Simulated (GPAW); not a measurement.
NbRh:

```xyz
2
Lattice="2.8420 0.0000 0.0000 0.0000 2.8420 0.0000 0.0000 0.0000 3.8090" Properties=species:S:1:pos:R:3 pbc="T T T"
Rh    1.4210    1.4210    1.9045
Nb    0.0000    0.0000    0.0000
```

Base run:

* Program: GPAW 26.7.0
* Functional: BLYP
* Potentials or basis: PAW data sets generated in the run's folder for this functional
* Cutoff: 600 eV
* Basis: pw
* k mesh: 9 × 9 × 7
* Occupations: fermi-dirac, width 0.05 eV
* Spin: no spin polarisation

Its results: pressure 16.7 GPa.

**Question.** The run is repeated on the same cell with these changes: functional from BLYP to PBEsol; occupations from fermi-dirac, width 0.05 eV to gaussian, width 0.02 eV. What comes out?

**Answer.** Pressure -0.8 GPa.

Caveats: so large a pressure means that the cell lies far from this level's equilibrium, or that cutoff or potentials fall short (some runs).

Not every run made on this cell is shown here.

Wall-clock times with 2 atoms in the input: PBEsol single point, 36 s; BLYP band structure, 57 s. They ran on one thread of Arm Neoverse V2. The times give a sense of scale, and aren't a controlled comparison. The hosts were shared with other jobs, which can slow a run.
